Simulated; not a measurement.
A relaxation computed with an electronic-structure code, from input to last step.

```yaml
crystal:
  lattice:
    - [3.1832085602, 0.0, 0.0]
    - [-1.5916042801, 2.7567394786, 0.0]
    - [0.0, 0.0, 23.66876325]
  atoms:
    - { symbol: W, position: [0.33333333, 0.66666667, 0.63731754] }
    - { symbol: W, position: [0.66666667, 0.33333333, 0.36268246] }
    - { symbol: S, position: [0.33333333, 0.66666667, 0.29681611] }
    - { symbol: S, position: [0.66666667, 0.33333333, 0.57144183] }
    - { symbol: S, position: [0.33333333, 0.66666667, 0.42855817] }
    - { symbol: S, position: [0.66666667, 0.33333333, 0.70318389] }
basis:
  ecutwfc: 420
kpoints:
  mp_grid: { grid: [12, 12, 2] }
hamiltonian:
  xc: pbe
  dispersion: d3bj
scf:
  occupations: { method: gaussian, width: 0.02 }
output:
  forces: true
  stress: true
  eigenvalues: true
relax:
  adjacent_minimum: "off"
  f_tol: 0.005
  max_steps: 80
  cell: { stress_tol: 0.05 }
```

```bash
dft run input.yaml --threads 1 --pin off --max-ram 2560MiB --backend cpu --events-out ev --progress --plain --runs-dir out
```

The calculation used DFT PBE+D3(BJ), scalar-relativistic, plane waves, PAW.

Of 41 frames 10 are shown, positions in Å and forces in eV/Å; the SCF threshold varies from step to step. Steps run on the plane waves of an earlier cell, with a Pulay correction in the pressure. The basis is chosen afresh for the last frame, the zero of the energies, and at times for earlier ones too; energy and pressure step there, also at an unchanged geometry. The mark taken_back stands on steps that the optimiser undid.

```xyz
6
Lattice="3.1832 0.0000 0.0000 -1.5916 2.7567 0.0000 0.0000 0.0000 23.6688" Properties=species:S:1:pos:R:3:forces:R:3 pbc="T T T" step=1 free_energy_over_end_meV_per_atom=60.38 pressure_GPa=-0.55
W     0.0000    1.8378   15.0845    0.0000    0.0000   -0.0517
W     1.5916    0.9189    8.5842    0.0000    0.0000    0.0517
S     0.0000    1.8378    7.0253    0.0000    0.0000   -0.1629
S     1.5916    0.9189   13.5253    0.0000    0.0000   -0.2337
S     0.0000    1.8378   10.1434    0.0000    0.0000    0.2337
S     1.5916    0.9189   16.6435    0.0000    0.0000    0.1629
6
Lattice="3.1581 0.0000 0.0000 -1.5790 2.7350 0.0000 0.0000 0.0000 23.3763" Properties=species:S:1:pos:R:3:forces:R:3 pbc="T T T" step=5 free_energy_over_end_meV_per_atom=51.96 pressure_GPa=0.02
W     0.0000    1.8233   14.7046    0.0000    0.0000    0.0127
W     1.5790    0.9117    8.6717    0.0000    0.0000   -0.0127
S     0.0000    1.8233    7.0962    0.0000    0.0000   -0.0100
S     1.5790    0.9117   13.1313    0.0000    0.0000    0.0082
S     0.0000    1.8233   10.2450    0.0000    0.0000   -0.0082
S     1.5790    0.9117   16.2801    0.0000    0.0000    0.0100
6
Lattice="3.1570 0.0000 0.0000 -1.5785 2.7340 0.0000 0.0000 0.0000 22.2945" Properties=species:S:1:pos:R:3:forces:R:3 pbc="T T T" step=10 free_energy_over_end_meV_per_atom=51.59 pressure_GPa=0.15
W     0.0000    1.8227   14.1959    0.0000    0.0000    0.0372
W     1.5785    0.9113    8.0987    0.0000    0.0000   -0.0372
S     0.0000    1.8227    6.5239    0.0000    0.0000   -0.0383
S     1.5785    0.9113   12.6254    0.0000    0.0000   -0.0861
S     0.0000    1.8227    9.6692    0.0000    0.0000    0.0861
S     1.5785    0.9113   15.7706    0.0000    0.0000    0.0383
6
Lattice="3.1567 0.0000 0.0000 -1.5784 2.7338 0.0000 0.0000 0.0000 21.0246" Properties=species:S:1:pos:R:3:forces:R:3 pbc="T T T" step=14 free_energy_over_end_meV_per_atom=51.07 pressure_GPa=-0.02
W     0.0000    1.8225   13.5569    0.0000    0.0000   -0.0126
W     1.5784    0.9113    7.4677    0.0000    0.0000    0.0126
S     0.0000    1.8225    5.8915    0.0000    0.0000   -0.0035
S     1.5784    0.9113   11.9817    0.0000    0.0000    0.0077
S     0.0000    1.8225    9.0429    0.0000    0.0000   -0.0077
S     1.5784    0.9113   15.1332    0.0000    0.0000    0.0035
6
Lattice="3.1577 0.0000 0.0000 -1.5789 2.7347 0.0000 0.0000 0.0000 18.0381" Properties=species:S:1:pos:R:3:forces:R:3 pbc="T T T" step=19 free_energy_over_end_meV_per_atom=49.37 pressure_GPa=0.24
W     0.0000    1.8231   12.0400    0.0000    0.0000    0.0291
W     1.5789    0.9116    5.9980    0.0000    0.0000   -0.0291
S     0.0000    1.8231    4.4251    0.0000    0.0000   -0.0682
S     1.5789    0.9116   10.4704    0.0000    0.0000   -0.0722
S     0.0000    1.8231    7.5677    0.0000    0.0000    0.0722
S     1.5789    0.9116   13.6130    0.0000    0.0000    0.0682
6
Lattice="3.1565 0.0000 0.0000 -1.5782 2.7336 0.0000 0.0000 0.0000 16.9919" Properties=species:S:1:pos:R:3:forces:R:3 pbc="T T T" step=23 free_energy_over_end_meV_per_atom=47.80 pressure_GPa=0.14
W     0.0000    1.8224   11.5272    0.0000    0.0000   -0.0024
W     1.5782    0.9112    5.4648    0.0000    0.0000    0.0024
S     0.0000    1.8224    3.8905    0.0000    0.0000   -0.0498
S     1.5782    0.9112    9.9543    0.0000    0.0000   -0.0282
S     0.0000    1.8224    7.0376    0.0000    0.0000    0.0282
S     1.5782    0.9112   13.1014    0.0000    0.0000    0.0498
6
Lattice="3.1592 0.0000 0.0000 -1.5796 2.7359 0.0000 0.0000 0.0000 14.8266" Properties=species:S:1:pos:R:3:forces:R:3 pbc="T T T" step=28 free_energy_over_end_meV_per_atom=40.44 pressure_GPa=0.29
W     0.0000    1.8240   10.4448    0.0000    0.0000    0.1102
W     1.5796    0.9120    4.3818    0.0000    0.0000   -0.1102
S     0.0000    1.8240    2.8097    0.0000    0.0000   -0.1027
S     1.5796    0.9120    8.8805    0.0000    0.0000   -0.1748
S     0.0000    1.8240    5.9461    0.0000    0.0000    0.1748
S     1.5796    0.9120   12.0169    0.0000    0.0000    0.1027
6
Lattice="3.1548 0.0000 0.0000 -1.5774 2.7322 0.0000 0.0000 0.0000 13.2843" Properties=species:S:1:pos:R:3:forces:R:3 pbc="T T T" step=32 free_energy_over_end_meV_per_atom=23.39 pressure_GPa=0.30
W     0.0000    1.8214    9.6322    0.0000    0.0000    0.0661
W     1.5774    0.9107    3.6522    0.0000    0.0000   -0.0661
S     0.0000    1.8214    2.0795    0.0000    0.0000   -0.1594
S     1.5774    0.9107    8.0626    0.0000    0.0000   -0.0558
S     0.0000    1.8214    5.2217    0.0000    0.0000    0.0558
S     1.5774    0.9107   11.2048    0.0000    0.0000    0.1594
6
Lattice="3.1545 0.0000 0.0000 -1.5773 2.7319 0.0000 0.0000 0.0000 12.1134" Properties=species:S:1:pos:R:3:forces:R:3 pbc="T T T" step=37 free_energy_over_end_meV_per_atom=2.54 pressure_GPa=-1.88 taken_back
W     0.0000    1.8213    9.1227    0.0000    0.0000   -0.0224
W     1.5773    0.9106    2.9906    0.0000    0.0000    0.0224
S     0.0000    1.8213    1.3978    0.0000    0.0000    0.4269
S     1.5773    0.9106    7.5298    0.0000    0.0000    0.3449
S     0.0000    1.8213    4.5835    0.0000    0.0000   -0.3449
S     1.5773    0.9106   10.7156    0.0000    0.0000   -0.4269
6
Lattice="3.1541 0.0000 0.0000 -1.5770 2.7315 0.0000 0.0000 0.0000 12.1453" Properties=species:S:1:pos:R:3:forces:R:3 pbc="T T T" step=41 free_energy_over_end_meV_per_atom=0.00 pressure_GPa=-0.02
W     0.0000    1.8210    9.1089    0.0000    0.0000   -0.0002
W     1.5770    0.9105    3.0363    0.0000    0.0000    0.0002
S     0.0000    1.8210    1.4615    0.0000    0.0000    0.0027
S     1.5770    0.9105    7.5340    0.0000    0.0000    0.0029
S     0.0000    1.8210    4.6113    0.0000    0.0000   -0.0029
S     1.5770    0.9105   10.6838    0.0000    0.0000   -0.0027
```

The cell shrinks from 34.6 to 17.4 Å³ an atom. At the end the space group is P6_3/mmc (tolerance 0.05 Å).

It took 9.7 min on 1 thread of Arm Neoverse V2, on a shared host, peak memory 0.54 GiB.

Spin–orbit coupling is left out, which can shift energies with elements as heavy as these.